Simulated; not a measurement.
**Structure relaxation of Sr2CdPt2**

Theory: DFT PBE, scalar-relativistic, plane waves, PAW. Cutoff 420 eV, Γ-centred k mesh, Gaussian smearing, no spin polarisation in the final step.

The start is a database structure of Sr2CdPt2, space group Immm (No. 71).

```yaml
crystal:
  lattice:
    - [-2.27980, 2.96755, 4.59370]
    - [2.27980, -2.96755, 4.59370]
    - [2.27980, 2.96755, -4.59370]
  atoms:
    - { symbol: Sr, position: [0.69995, 0.19995, 0.50000] }
    - { symbol: Sr, position: [0.30005, 0.80005, 0.50000] }
    - { symbol: Cd, position: [0.00000, 0.00000, 0.00000] }
    - { symbol: Pt, position: [0.73034, 0.50000, 0.23034] }
    - { symbol: Pt, position: [0.26966, 0.50000, 0.76966] }
```

Steps on the 10×10×10 mesh (5 atoms). 4 of 6 steps are shown, and the free energy counts from the last. Trial steps that were taken back and renewals of the plane-wave basis can be among the rows.

| step | ΔF (meV/atom) | V (Å³/atom) | P (GPa) | largest force component (eV/Å) |
| --- | --- | --- | --- | --- |
| 1 | 3.8 | 24.86 | 1.65 | 0.099 |
| 2 | 1.3 | 25.82 | -0.85 | 0.044 |
| 3 | 0.2 | 25.51 | -0.08 | 0.022 |
| 6 | 0.0 | 25.49 | 0.00 | 0.002 |

A final relaxation ran on a 10×10×10 mesh. The relaxed crystal, Immm (No. 71):

```
Sr Cd Pt
1.0
    -2.29044    3.01565    4.61322
     2.29044   -3.01565    4.61322
     2.29044    3.01565   -4.61322
Sr Cd Pt
2 1 2
Direct
  0.70081 0.20081 0.50000
  0.29919 0.79919 0.50000
  0.00000 0.00000 0.00000
  0.72585 0.50000 0.22585
  0.27415 0.50000 0.77415
```

For Sr2CdPt2, the volume per atom is 25.49 Å³. The density is 8.83 g/cm³ and the energy over the elements is -0.74 eV/atom. The gap on the 10×10×10 mesh is 0 eV (a metal).

The zero of energy is the elements' standard structures at the same level; no fitted shifts are applied.

The final run used a 10×10×10 mesh on its 5-atom cell and 0.10 eV smearing. The k mesh leaves about 4 meV/atom of noise in metals. Spin–orbit coupling is left out.

Symmetry constrained the relaxation, so the result can be a saddle point.

Cost: 2 runs of about 6.3 core-minutes in all, on Arm Neoverse V1 (shared hosts).